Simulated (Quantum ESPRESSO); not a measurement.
# Ra (Im-3m) in Quantum ESPRESSO: equation of state with PBE+D3(BJ)

Aim: the equation of state of Ra with PBE+D3(BJ).

Program: Quantum ESPRESSO 7.5. These are calculated values, not measurements. Logs are shortened: lines on timing, memory, paths and dates and some standing lists are left out, and cuts for length are marked.

### Step 1. The crystal as given

Symmetry: Im-3m, No. 229, cubic system. Conventional cell: a = 5.148 Å, b = 5.148 Å, c = 5.148 Å, α = 90.00°, β = 90.00°, γ = 90.00°. Around Ra (site symmetry m-3m) lie 8 Ra at 4.46 Å.

### Step 2. Equation of state, PBE+D3(BJ), spin-orbit coupling, no magnetisation

run.py

```python
import numpy as np
from ase.calculators.espresso import Espresso, EspressoProfile
from ase import Atoms

atoms = Atoms(['Ra'],
              cell=[[-2.574, 2.574, 2.574], [2.574, -2.574, 2.574], [2.574, 2.574, -2.574]],
              scaled_positions=[[0.0, 0.0, 0.0]],
              pbc=True)

input_data = {
    'control': {'calculation': 'scf', 'prefix': 'pwscf', 'outdir': './tmp', 'tprnfor': True, 'tstress': True, 'disk_io': 'nowf'},
    'system': {'ecutwfc': 51.0, 'nbnd': 32, 'occupations': 'smearing', 'smearing': 'mv', 'degauss': 0.00734986, 'noncolin': True, 'lspinorb': True, 'vdw_corr': 'grimme-d3', 'dftd3_version': 4},
    'electrons': {'conv_thr': 2e-10, 'electron_maxstep': 120, 'mixing_beta': 0.5},
}
pseudopotentials = {'Ra': 'Ra.upf'}
profile = EspressoProfile(command='mpirun -n 2 pw.x -nk 2', pseudo_dir='pseudo')
dft = Espresso(profile=profile, input_data=input_data, pseudopotentials=pseudopotentials, kpts=(5, 5, 5), koffset=(0, 0, 0))
atoms.calc = dft

from ase.eos import EquationOfState
from ase.units import GPa
cell, v, e = atoms.cell.copy(), [], []
for x in [0.96, 0.98, 1.0, 1.02, 1.04, 1.06]:
    atoms.set_cell(cell * x ** (1 / 3), scale_atoms=True)
    v.append(atoms.get_volume() / len(atoms))
    e.append(atoms.get_potential_energy() / len(atoms))
    print(f'V {v[-1]:.6f} A^3/atom  E {e[-1]:.8f} eV/atom')
v0, e0, b0 = EquationOfState(v, e, eos='birchmurnaghan').fit()
print(f'V0 {v0:.5f} A^3/atom  E0 {e0:.6f} eV/atom  B0 {b0 / GPa:.2f} GPa')
```

Potentials or basis: unnamed-code NC FR PBE actinides with PseudoDojo.

On the command line:

```bash
OMP_NUM_THREADS=1 python run.py
```

Log:

```text
V 65.487265 A^3/atom  E -3865.08379626 eV/atom
V 66.851583 A^3/atom  E -3865.08372796 eV/atom
V 68.215901 A^3/atom  E -3865.08253379 eV/atom
V 69.580219 A^3/atom  E -3865.08024014 eV/atom
V 70.944537 A^3/atom  E -3865.07691477 eV/atom
V 72.308855 A^3/atom  E -3865.07260530 eV/atom
V0 66.08459 A^3/atom  E0 -3865.083909 eV/atom  B0 6.57 GPa
```

espresso.pwi:

```text
&CONTROL
   calculation      = 'scf'
   tstress          = .true.
   tprnfor          = .true.
   outdir           = './tmp'
   prefix           = 'pwscf'
   disk_io          = 'nowf'
   pseudo_dir       = 'pseudo'
/
&SYSTEM
   nbnd             = 32
   ecutwfc          = 51.0
   occupations      = 'smearing'
   degauss          = 0.00734986
   smearing         = 'mv'
   noncolin         = .true.
   lspinorb         = .true.
   vdw_corr         = 'grimme-d3'
   dftd3_version    = 4
   starting_magnetization(1) = 0.0
   ntyp             = 1
   nat              = 1
   ibrav            = 0
/
&ELECTRONS
   electron_maxstep = 120
   conv_thr         = 2e-10
   mixing_beta      = 0.5
/
&IONS
/
&CELL
/
&FCP
/
&RISM
/
ATOMIC_SPECIES
Ra  226.02541 Ra.upf

K_POINTS automatic
5 5 5  0 0 0

CELL_PARAMETERS angstrom
-2.62448340491478 2.62448340491478 2.62448340491478
2.62448340491478 -2.62448340491478 2.62448340491478
2.62448340491478 2.62448340491478 -2.62448340491478

ATOMIC_POSITIONS angstrom
Ra  0.0000000000 0.0000000000 0.0000000000
```

espresso.pwo:

```text
[... set-up lines left out ...]
     Self-consistent Calculation

     iteration #  1     ecut=    51.00 Ry     beta= 0.50
     Davidson diagonalization with overlap
     ethr =  1.00E-02,  avg # of iterations =  5.9

     Threshold (ethr) on eigenvalues was too large:
     Diagonalizing with lowered threshold

     Davidson diagonalization with overlap
     c_bands:  2 eigenvalues not converged
     ethr =  7.23E-06,  avg # of iterations = 13.0

     total energy              =    -284.07734680 Ry
     estimated scf accuracy    <       0.00145443 Ry

     iteration #  2     ecut=    51.00 Ry     beta= 0.50
     Davidson diagonalization with overlap
     ethr =  7.27E-06,  avg # of iterations =  3.2

     total energy              =    -284.07758023 Ry
     estimated scf accuracy    <       0.00016442 Ry

     iteration #  3     ecut=    51.00 Ry     beta= 0.50
     Davidson diagonalization with overlap
     ethr =  8.22E-07,  avg # of iterations =  4.3

     total energy              =    -284.07761677 Ry
     estimated scf accuracy    <       0.00002019 Ry
[... 12 lines left out ...]
     total energy              =    -284.07762165 Ry
     estimated scf accuracy    <       0.00000002 Ry

     iteration #  6     ecut=    51.00 Ry     beta= 0.50
     Davidson diagonalization with overlap
     ethr =  1.16E-10,  avg # of iterations =  2.6

     total energy              =    -284.07762166 Ry
     estimated scf accuracy    <          5.1E-10 Ry

     iteration #  7     ecut=    51.00 Ry     beta= 0.50
     Davidson diagonalization with overlap
     ethr =  2.55E-12,  avg # of iterations =  5.6

     End of self-consistent calculation

          k = 0.0000 0.0000 0.0000 (  3043 PWs)   bands (ev):

   -60.7325 -60.7325 -60.7325 -60.7325 -55.1880 -55.1880 -55.1857 -55.1857
   -55.1857 -55.1857 -23.4224 -23.4224  -9.3231  -9.3231  -3.5872  -3.5872
    -3.5872  -3.5872   4.2374   4.2374   9.3285   9.3285   9.3285   9.3285
     9.5404   9.5404  10.8857  10.8857  10.8857  10.8857  12.1383  12.1496

          k = 0.1732 0.1732 0.0000 (  2988 PWs)   bands (ev):

   -60.7325 -60.7325 -60.7325 -60.7325 -55.1880 -55.1880 -55.1857 -55.1857
   -55.1857 -55.1857 -23.4145 -23.4145  -9.3596  -9.3596  -3.7732  -3.7732
    -3.6231  -3.6231   4.9569   4.9569   8.7777   8.7777   8.8341   8.8341
    10.1168  10.1168  10.4439  10.4439  10.7104  10.7104  12.9440  12.9441

          k = 0.3464 0.3464 0.0000 (  2998 PWs)   bands (ev):

   -60.7325 -60.7325 -60.7325 -60.7325 -55.1879 -55.1879 -55.1857 -55.1857
   -55.1857 -55.1857 -23.4016 -23.4016  -9.4187  -9.4187  -4.0389  -4.0389
    -3.6786  -3.6786   6.1431   6.1431   8.2626   8.2626   8.3626   8.3626
    10.7798  10.7798  11.0739  11.0739  12.0473  12.0473  12.2261  12.2261
[... 17 lines left out ...]
   -60.7325 -60.7325 -60.7325 -60.7325 -55.1879 -55.1879 -55.1857 -55.1857
   -55.1857 -55.1857 -23.3991 -23.3991  -9.4314  -9.4314  -4.0041  -4.0041
    -3.8199  -3.8199   7.2908   7.2908   7.8803   7.8803   8.0784   8.0784
    10.7564  10.7565  11.4553  11.4554  11.6204  11.6204  13.3452  13.3453

          k = 0.0000 0.0000 0.3464 (  3003 PWs)   bands (ev):

   -60.7325 -60.7325 -60.7325 -60.7325 -55.1880 -55.1880 -55.1857 -55.1857
   -55.1857 -55.1857 -23.4072 -23.4072  -9.3907  -9.3907  -3.8364  -3.8364
    -3.7420  -3.7420   5.6126   5.6126   8.6151   8.6151   9.0510   9.0510
     9.2778   9.2778  10.0791  10.0791  11.5260  11.5260  12.8064  12.8064

          k = 0.0000-0.1732 0.5196 (  3017 PWs)   bands (ev):

   -60.7325 -60.7325 -60.7325 -60.7325 -55.1879 -55.1879 -55.1857 -55.1857
   -55.1857 -55.1857 -23.3953 -23.3953  -9.4411  -9.4411  -4.0353  -4.0353
    -3.8105  -3.8105   6.7660   6.7660   7.8137   7.8137   8.8988   8.8988
     9.3561   9.3561  10.9557  10.9557  11.7815  11.7815  13.5248  13.5249

          k =-0.6928-0.1732-0.1732 (  2988 PWs)   bands (ev):

   -60.7325 -60.7325 -60.7325 -60.7325 -55.1879 -55.1879 -55.1857 -55.1857
   -55.1857 -55.1857 -23.3899 -23.3899  -9.4619  -9.4619  -4.0687  -4.0687
    -3.8855  -3.8855   7.3885   7.3885   7.5810   7.5810   8.1601   8.1601
    10.4682  10.4682  10.8966  10.8966  11.7844  11.7844  13.8039  13.8040

          k = 0.0000 0.0000 0.6928 (  3004 PWs)   bands (ev):

   -60.7325 -60.7325 -60.7325 -60.7325 -55.1879 -55.1879 -55.1857 -55.1857
   -55.1857 -55.1857 -23.3851 -23.3851  -9.4779  -9.4779  -4.0319  -4.0319
    -3.9991  -3.9991   7.1033   7.1033   7.1196   7.1196   9.7488   9.7488
    10.4511  10.4511  10.5795  10.5795  11.8570  11.8570  13.5157  13.5159

     the Fermi energy is     7.3710 ev

!    total energy              =    -284.07762166 Ry
     estimated scf accuracy    <          6.5E-11 Ry
     smearing contrib. (-TS)   =      -0.00008620 Ry
     internal energy E=F+TS    =    -284.07753546 Ry

     The total energy is F=E-TS. E is the sum of the following terms:
     one-electron contribution =    -183.10282977 Ry
     hartree contribution      =      84.29654755 Ry
     xc contribution           =     -38.50176695 Ry
     ewald contribution        =    -146.75645528 Ry
     DFT-D3 Dispersion         =      -0.01303100 Ry

     convergence has been achieved in   7 iterations

     Forces acting on atoms (cartesian axes, Ry/au):

     atom    1 type  1   force =     0.00000000    0.00000000    0.00000000

     Total force =     0.000000     Total SCF correction =     0.000000

     Computing stress (Cartesian axis) and pressure

          total   stress  (Ry/bohr**3)                   (kbar)     P=       -5.68
  -0.00003864  -0.00000000  -0.00000000           -5.68       -0.00       -0.00
  -0.00000000  -0.00003864  -0.00000000           -0.00       -5.68       -0.00
  -0.00000000  -0.00000000  -0.00003864           -0.00       -0.00       -5.68

=------------------------------------------------------------------------------=
   JOB DONE.
=------------------------------------------------------------------------------=
```

Run time: 2.3 min. Hardware: 2 MPI ranks of AMD EPYC 7R43 (Zen 3), shared host; peak memory 0.26 GiB.

Results:

- Equilibrium volume: 66.09 Å³/atom (rough: see the caveat)
- Bulk modulus: 6.6 GPa (rough)

Energy against volume, from the lowest point:
| volume (Å³/atom) | energy (meV/atom) |
| --- | --- |
| 65.487 | 0.00 |
| 66.852 | 0.07 |
| 68.216 | 1.26 |
| 69.580 | 3.56 |
| 70.945 | 6.88 |
| 72.309 | 11.19 |

Caveat: the k mesh is coarse; the fit is doubtful: noisy points or a state that changes with volume.
